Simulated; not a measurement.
# MoS2: single point

Aim: for MoS2, 2 runs in a chain (single point).

Method: DFT r2SCAN, scalar-relativistic, plane waves, PAW, and further levels as typed in the inputs.

**The experiment to reproduce.**

“Multiwavelength excitation Raman Scattering Analysis of bulk and 2 dimensional MoS2: Vibrational properties of atomically thin MoS2 layers”, 2015, arxiv:1506.03228 reports, for a bulk crystal of MoS2 at 300 K: band gap 1.3 eV (indirect).

How close the calculation comes is told below.

## 1. Starting point

Symmetry: P6_3/mmc, No. 194, hexagonal system. Conventional cell: a = 3.169 Å, b = 3.169 Å, c = 12.324 Å, α = 90.00°, β = 90.00°, γ = 120.00°. Around Mo (site symmetry -6m2) lie 6 S at 2.41 Å. Around S (site symmetry 3m) lie 3 Mo at 2.41 Å.

Structure file:

```
CELL_PARAMETERS angstrom
3.16900 0.00000 0.00000
-1.58450 2.74443 0.00000
0.00000 0.00000 12.32400
ATOMIC_POSITIONS crystal
Mo 0.33333 0.66667 0.25000
Mo 0.66667 0.33333 0.75000
S 0.33333 0.66667 0.62300
S 0.66667 0.33333 0.12300
S 0.33333 0.66667 0.87700
S 0.66667 0.33333 0.37700
```

The structure rests on an entry of the Crystallography Open Database; cell or positions may have been set otherwise for this series.

## 2. Single point: MoS2, no spin

Contents of input.yaml:

```yaml
crystal:
  lattice:
    - [3.169, 0.0, 0.0]
    - [-1.5845, 2.7444345046, 0.0]
    - [0.0, 0.0, 12.324]
  atoms:
    - { symbol: Mo, position: [0.3333333333, 0.6666666667, 0.25] }
    - { symbol: Mo, position: [0.6666666667, 0.3333333333, 0.75] }
    - { symbol: S, position: [0.3333333333, 0.6666666667, 0.623] }
    - { symbol: S, position: [0.6666666667, 0.3333333333, 0.123] }
    - { symbol: S, position: [0.3333333333, 0.6666666667, 0.877] }
    - { symbol: S, position: [0.6666666667, 0.3333333333, 0.377] }
scf:
  occupations: { method: fixed }
output:
  forces: false
  stress: false
  eigenvalues: true
  eigenstates:
    kpoints:
      - [0.3333333333333, 0.3333333333333, 0]
      - [0, 0, 0]
      - [0.3333333333333, 0.3333333333333, 0.5]
    e_range: [-2.5, 3]
  write_density: true
  write_potential: true
  elf: true
  volumetric_format: npy
kpoints:
  mp_grid: { grid: [9, 9, 2] }
hamiltonian:
  xc: r2scan
```

The run is started by

```
$ dft run input.yaml --threads 8 --pin off --max-ram 32768MiB --backend cpu --events-out ev --progress --plain --runs-dir out
```

Standard output:

```text
Warning: RAYON_NUM_THREADS=8 ignored (pool sized by the plan → 8); use --threads N
Engine: dft, aarch64-unknown-linux-gnu
Pseudopotentials: kind: paw
Pseudopotential: Mo, paw, valence charge 14, recommended cutoff 500 eV (meta_gga), Mo.paw
Pseudopotential: S, paw, valence charge 6, recommended cutoff 500 eV (meta_gga), S.paw
Functional definition: r2SCAN
  parameter k0 = 0.174
  parameter k1 = 0.065
  parameter a1 = 4.9479
  exchange = r2scan_x(k0 = k0, k1 = k1, a1 = a1)
  correlation = r2scan_c
Crystal: 6 atoms, lattice volume = 107.183 Å³
Basis set: ecut = 500 eV, 2739 PW (Γ), exchange–correlation on 96×96×360 points (64 copies of the dense FFT grid, shifted against one another)
Bands: 32, of which v1, the nominal top of the filled ones, is band 26 counted from 1 (25 counted from 0)
Symmetry: 24 space group operations
Space group: P63/mmc (ITA 194), of the structure as read, at distance tolerance 4.8e-5 Å
k-points: 24 of 162
Non-local potential: Mo, projectors of the file, l = 0: 3, l = 1: 2, l = 2: 2, l = 3: 1
Non-local potential: S, projectors of the file, l = 0: 2, l = 1: 2, l = 2: 2
PAW form: soft (Blöchl's): semilocal exchange-correlation on the pseudo side does not see the compensation charge
PAW frozen core: Mo, regenerated for the run's functional (the file was generated under x = pbe(κ = 0.804, μ = 0.2195149727645171), c = pbe(β = 0.06672455060314922))
PAW frozen core: S, regenerated for the run's functional (the file was generated under x = pbe(κ = 0.804, μ = 0.2195149727645171), c = pbe(β = 0.06672455060314922))
PAW one-centre angular grid: Mo, 590 points (default); XC on 160 Gauss nodes
PAW one-centre angular grid: S, 302 points (default); XC on 160 Gauss nodes
Initial density: superposition of atomic densities (neutral atoms: chi_scale 0, normalization atom), corrected by the library's trained network
Initial wavefunctions: pseudopotential atomic-orbital guess
Functional: x = r2scan, c = r2scan; τ floored in thin density (d = 2e-4 eV/Å³)
SCF iter   1: F=—  HF=-13564.194061 eV  |F-HF|=—  |Δ(HF+E_count)|=         —  Δρ=1.05e-2  dr2=1.58e-1  dr2_τ=1.02e-1  ethr=1.77e-3  ⟨swp⟩=5.2  Hψ=2922  notcnv=0  defer=66
preconditioner: auto → Resta (q_TF=auto, 2.418 Å⁻¹)  ε∞=7.8  [insulator: Δε(μ)=1.048 eV  Ē_g=8.251 eV  n_scr=26 (ndim 8)  ℏωp=21.5 eV  f_vac=0.016  ε∞_Penn≈7.8]
SCF iter   2: F=—  HF=-13564.274241 eV  |F-HF|=—  |Δ(HF+E_count)|=   8.02e-2  Δρ=5.21e-3  dr2=1.19e-2  dr2_τ=5.59e-3  ethr=3.05e-4  ⟨swp⟩=2.4  Hψ=1428  notcnv=0  defer=86
SCF iter   3: F=—  HF=-13564.279134 eV  |F-HF|=—  |Δ(HF+E_count)|=   4.89e-3  Δρ=3.00e-3  dr2=4.82e-3  dr2_τ=3.44e-4  ethr=2.29e-5  ⟨swp⟩=2.0  Hψ=1086  notcnv=0  defer=93
SCF iter   4: F=—  HF=-13564.282201 eV  |F-HF|=—  |Δ(HF+E_count)|=   3.07e-3  Δρ=2.82e-4  dr2=9.77e-5  dr2_τ=9.95e-6  ethr=9.27e-6  ⟨swp⟩=3.4  Hψ=1371  notcnv=0  defer=94
SCF iter   5: F=—  HF=-13564.282224 eV  |F-HF|=—  |Δ(HF+E_count)|=   2.29e-5  Δρ=9.19e-5  dr2=2.24e-5  dr2_τ=1.26e-6  ethr=1.88e-7  ⟨swp⟩=2.8  Hψ=1318  notcnv=0  defer=92
SCF iter   6: F=—  HF=-13564.282227 eV  |F-HF|=—  |Δ(HF+E_count)|=   3.24e-6  Δρ=1.95e-5  dr2=6.65e-7  dr2_τ=3.75e-8  ethr=4.32e-8  ⟨swp⟩=2.0  Hψ=1032  notcnv=0  defer=92
SCF iter   7: F=-13564.282227 eV  HF=-13564.282227 eV  |F-HF|=1.04e-8  |Δ(HF+E_count)|=   1.98e-7  Δρ=4.14e-6  dr2=1.80e-8  dr2_τ=6.68e-10  ethr=1.92e-10  ⟨swp⟩=8.7  Hψ=3057  notcnv=0
SCF 1 converged in 7 iterations: F = -13564.282227 eV  dr2 = 1.80e-8
NSCF: frozen V_eff on 3 k-points
SCF converged after 7 iterations
Free energy (F): -13564.282227 eV
Harris-Foulkes:  -13564.282227 eV  (|F-HF|=1.04e-8)
Internal energy: -13564.282227 eV  (E = F + TS)
E sigma→0 (E₀):  -13564.282227 eV
Fermi energy:    10.794161 eV
--- Per-component energies (eV) ---
  E_band       = -350.991752
  E_kinetic    = 1309.275437
  E_local      = -3914.532676  (includes V_loc(G=0)·N_el)
  E_nonlocal   = 396.912430
  E_hartree    = 1503.053774
  E_xc         = -725.269360
  E_vxc        = -891.937140  (∫ρ·V_xc dr)
  E_paw        = -8871.623928  (= ΣΔE_a)
  E_vpaw       = -308.235072  (= ΣTr[D̂ρ^β])
  E_aug_tail   = 0.000017  (compensation charges beyond the density's cutoff)
  E_vtau       = 51.416411  (kinetic-family band-sum trace: ∫τ·v_τ [+ j·A + Jᵃ·Aᵃ] dr)
  E_ewald      = -3261.216446
  E_core_change = -0.881474  (= ΣΔE_core)
  E_smearing   = -0.000000  (= −TS)
  E_closure    = -0.000000  (closes the sum)
  Σ components = -13564.282227   (vs F -13564.282227, Δ=0.00e0)
--- Band table (eV; the first three rows and the last of 24) ---
  k-point 0: bands = ["-52.7275", "-52.7275", "-26.1304", "-26.1303", "-25.9030", "-25.9030", "-25.9030", "-25.9030", "-4.8755", "-4.5993", "-3.5989", "-3.1458", "3.6519", "4.7303", "7.1367", "7.3448", "7.3448", "7.3594", "7.3594", "8.4750", "8.4750", "8.5243", "8.5243", "9.4938", "9.6178", "10.7942", "13.0336", "13.0336", "13.0627", "13.0627", "13.1799", "13.1799"]
  k-point 1: bands = ["-52.7275", "-52.7275", "-26.1304", "-26.1304", "-25.9030", "-25.9030", "-25.9030", "-25.9030", "-4.7576", "-4.7576", "-3.3549", "-3.3549", "4.1055", "4.1055", "7.3520", "7.3520", "7.3520", "7.3520", "8.1013", "8.1013", "8.4996", "8.4996", "8.4996", "8.4996", "10.5069", "10.5069", "13.0383", "13.0383", "13.0383", "13.0383", "13.2786", "13.2786"]
  k-point 2: bands = ["-52.7224", "-52.7224", "-26.1204", "-26.1203", "-25.9526", "-25.9526", "-25.9142", "-25.9142", "-4.6828", "-4.4098", "-3.5091", "-3.0797", "3.8681", "4.9384", "6.7726", "6.9369", "6.9689", "7.5349", "7.5598", "7.8399", "8.1807", "8.2382", "8.6383", "9.6207", "9.6585", "10.4239", "12.8107", "12.8753", "12.9579", "12.9755", "13.0396", "13.1703"]
  k-point 23: bands = ["-52.6785", "-52.6785", "-26.2136", "-26.2136", "-26.1664", "-26.1664", "-26.0336", "-26.0336", "-2.4703", "-2.4703", "-2.4225", "-2.4225", "4.4098", "4.4098", "5.2145", "5.2145", "5.8325", "5.8325", "6.1626", "6.1626", "7.1961", "7.1961", "7.7489", "7.7489", "10.0569", "10.0569", "11.9090", "11.9090", "13.2477", "13.2477", "13.8371", "13.8371"]
```

Wall time 2.1 s (8 threads of Arm Neoverse V1, shared host); peak memory 0.74 GiB.

Density in a lattice plane of the grid's cell (edges 3.17 and 12.32 Å, at 0.333 of the third edge), which holds Mo and S.

Values in e/Å³, 12 rows by 6 columns:
```
0.27 0.39 0.28 0.11 0.07 0.11
0.42 0.49 0.43 0.44 0.62 0.44
0.49 0.23 0.56 4.56 6.39 4.50
0.42 0.49 0.43 0.44 0.62 0.44
0.27 0.39 0.28 0.11 0.07 0.11
0.04 0.04 0.04 0.07 0.08 0.06
0.27 0.09 0.28 0.96 1.17 0.95
0.42 0.22 0.43 1.02 1.04 1.00
0.49 0.97 0.55 0.26 0.24 0.26
0.42 0.22 0.43 1.02 1.04 1.00
0.27 0.09 0.28 0.96 1.17 0.95
0.04 0.04 0.04 0.07 0.08 0.06
```
Columns run along the first of these edges and rows up along the second, over one cell in 6 and 12 even steps from the bottom left corner. Atoms in the plane (fractional): Mo at (0.67, 0.75), S at (0.67, 0.12), S at (0.67, 0.38).

ELF in the same plane.

Ten even steps from ' ' (0.02) to '@' (0.95):
```
==##==      
##%%##::  ::
####**::..::
::++::==##==
::::::##--##
::++::==##==
####**::..::
##%%##::  ::
==##==      
      ..--..
==  ==@@@@@@
##..##%%--%%
##..**##::##
::..::******
::==::......
::..::******
##..**##::##
##..##%%--%%
==  ==@@@@@@
      ..--..
```
Columns run along the first of these edges and rows up along the second, over one cell in 6 and 20 even steps from the bottom left corner. Atoms in the plane (fractional): Mo at (0.67, 0.75), S at (0.67, 0.12), S at (0.67, 0.38).

Both are smooth fields of the valence electrons: close to the nuclei they are not physical.

Outside the cores ELF peaks at 0.95 beside S, off the lines to its neighbours, 0.9 Å from S; 0.87 on the S–Mo line, 0.8 Å from S; 0.47 between the atoms, 1.8 Å from Mo.

## 3. Single point: r2SCAN with spin-orbit coupling

Edit input.yaml of step 2 so:

```diff
@@ -24,6 +24,2 @@
     e_range: [-2.5, 3]
-  write_density: true
-  write_potential: true
-  elf: true
-  volumetric_format: npy
 kpoints:
@@ -32 +28,4 @@
   xc: r2scan
+magnetization:
+  noncollinear: true
+  spin_orbit: true
```

The run is started by

```
$ dft run input.yaml --threads 8 --pin off --max-ram 32768MiB --backend cpu --events-out ev --progress --plain --runs-dir out
```

Standard output, cut to the lines that bear on the results:

```text
Warning: RAYON_NUM_THREADS=8 ignored (pool sized by the plan → 8); use --threads N
[...]
Pseudopotentials: kind: paw_fr
Pseudopotential: Mo, paw_fr, valence charge 14, recommended cutoff 500 eV (meta_gga), Mo.paw#standard-fr
Pseudopotential: S, paw_fr, valence charge 6, recommended cutoff 500 eV (meta_gga), S.paw#standard-fr
[... 1 set-up line as earlier in the session ...]
[...]
non-collinear run that drives no moment, with spin-orbit: no starting moment large enough to seed its density (crystal.atoms[].spin), no starting occupations that ask for one, no magnetisation constraint and no magnetic field, so the semilocal B_xc is pinned to zero
Crystal: 6 atoms, lattice volume = 107.183 Å³
Basis set: ecut = 500 eV, 2739 PW (Γ), exchange–correlation on 96×96×360 points (64 copies of the dense FFT grid, shifted against one another)
Bands: 64, of which v1, the nominal top of the filled ones, is band 52 counted from 1 (51 counted from 0)
[...]
SCF iter   8: F=-13551.630665 eV  HF=-13551.630665 eV  |F-HF|=7.63e-8  |Δ(HF+E_count)|=   1.87e-6  Δρ=9.26e-6  dr2=8.19e-8  dr2_τ=2.79e-9  dr2_m=0.00e0 (ungated)  ethr=1.92e-10  |M|=0.00e0 ∫|m|=0.00e0 μB  |m|>n=0.0e0 m-floor=0.0e0 τ_xc=0.0e0  ⟨swp⟩=8.5  Hψ=3473  notcnv=0
[...]
NSCF: frozen V_eff on 3 k-points
SCF converged after 8 iterations
Magnetization: |M| = 0.0000 μB,  M = (+0.0000, +0.0000, +0.0000) μB
Absolute magnetization: 0.0000 μB (∫|m|)
  site 0: m = (+0.0000, +0.0000, +0.0000) μB, |m| = 0.0000 μB  (R = 0.99 Å)
  site 1: m = (+0.0000, +0.0000, +0.0000) μB, |m| = 0.0000 μB  (R = 0.99 Å)
  site 2: m = (+0.0000, +0.0000, +0.0000) μB, |m| = 0.0000 μB  (R = 0.99 Å)
  site 3: m = (+0.0000, +0.0000, +0.0000) μB, |m| = 0.0000 μB  (R = 0.99 Å)
  site 4: m = (+0.0000, +0.0000, +0.0000) μB, |m| = 0.0000 μB  (R = 0.99 Å)
  site 5: m = (+0.0000, +0.0000, +0.0000) μB, |m| = 0.0000 μB  (R = 0.99 Å)
Free energy (F): -13551.630665 eV
[...]
E sigma→0 (E₀):  -13551.630665 eV
Fermi energy:    10.798888 eV
[...]
--- Band table (eV; the first three rows and the last of 24) ---
[...]
```

It took 13 s on 8 threads of Arm Neoverse V1, shared host; peak memory 1.6 GiB.

## 4. The runs side by side

```
step                            level  volume (Å³/atom)  pressure (GPa)  energy (eV)  gap on the mesh (eV)   time
   2                           r2SCAN             17.86             n/a   -13564.282                  1.06  2.1 s
   3  r2SCAN with spin-orbit coupling             17.86             n/a   -13551.631                  1.06   13 s
```

Totals of different systems or levels have different zeros; only balanced differences at one level mean anything.

What this shows: Against the measured gap of MoS2, 1.3 eV (indirect; 300 K; “Multiwavelength excitation Raman Scattering Analysis of bulk and 2 dimensional MoS2: Vibrational properties of atomically thin MoS2 layers”, 2015, arxiv:1506.03228), the calculated 1.06 eV is off by -0.24 eV. 2 values of this kind are on record (1.3 to 1.32 eV); this one was drawn at random. It is a Kohn-Sham gap, without temperature or zero-point motion. Semilocal functionals usually fall short of measured gaps.
